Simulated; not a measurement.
## Yb on a Zn site in ZnSe: two starts of the same cell (charge +1)

Level of theory: PBE+U (Yb 6 eV), collinear spin, scalar-relativistic; plane waves to 420 eV (PAW set soft_2), k-mesh 2×2×2 shifted by half a step.

The host crystal:

```
Zn Se
1.0
     0.00000    2.86588    2.86588
     2.86588    0.00000    2.86588
     2.86588    2.86588    0.00000
Zn Se
1 1
Direct
  0.00000 0.00000 0.00000
  0.75000 0.75000 0.75000
```

The dopant sits at (0.000, 0.000, 0.000) in fractions of that cell, in a supercell of 32 atoms (matrix rows [[1,-3,1],[1,1,-3],[1,1,1]]). Both runs start Yb with the same moment, and its neighbours at different places; then the atoms relax.

```json
{"start": "first (2.76 Å to the neighbours)", "starting moment on Yb (μB)": "1", "final moment along the start's (μB)": "0.10", "moment of the cell (μB)": "1.00", "4f electrons (Löwdin, with covalent weight)": "13.9", "nearest neighbours (Å)": "4 Se at 2.78", "gap on the mesh (eV)": "0.00", "carrier in a band of the host": "yes"}
{"start": "second (2.88 Å to the neighbours)", "starting moment on Yb (μB)": "1", "final moment along the start's (μB)": "0.09", "moment of the cell (μB)": "1.00", "4f electrons (Löwdin, with covalent weight)": "13.9", "nearest neighbours (Å)": "4 Se at 2.78", "gap on the mesh (eV)": "0.00", "carrier in a band of the host": "yes"}
```

**Question.** Which start ends lower?

**Answer.** Neither: both end within 0.01 eV.

Caveats: a carrier lies in a band of the host or at its edge, so the energy may hold band filling; bands were filled unevenly over the k points at some point of the run; open f or d shells may hold a state above the lowest; the supercell is small; the atoms kept the symmetry of the start, so a distorted state could lie lower.

Cost: 7 of the runs behind this took 1.1 s to 2.7 min of wall time each (median 13 s), on 8 threads of Arm Neoverse V2. Among them: PBE cell relaxation (2 atoms), 2 s; PBE phonon run, 8.1 s; PBE single point (32 atoms), 13 s; PBE+U relaxation (3 runs, 32 atoms), 66 s to 2.7 min each. Launch command: `dft run input.yaml --threads 8 --pin off --max-ram 16384MiB --backend cpu --events-out ev --progress --plain --runs-dir out`. Each time covers all that its run computed. The machines were shared, so the times are rough. The program was a development build.
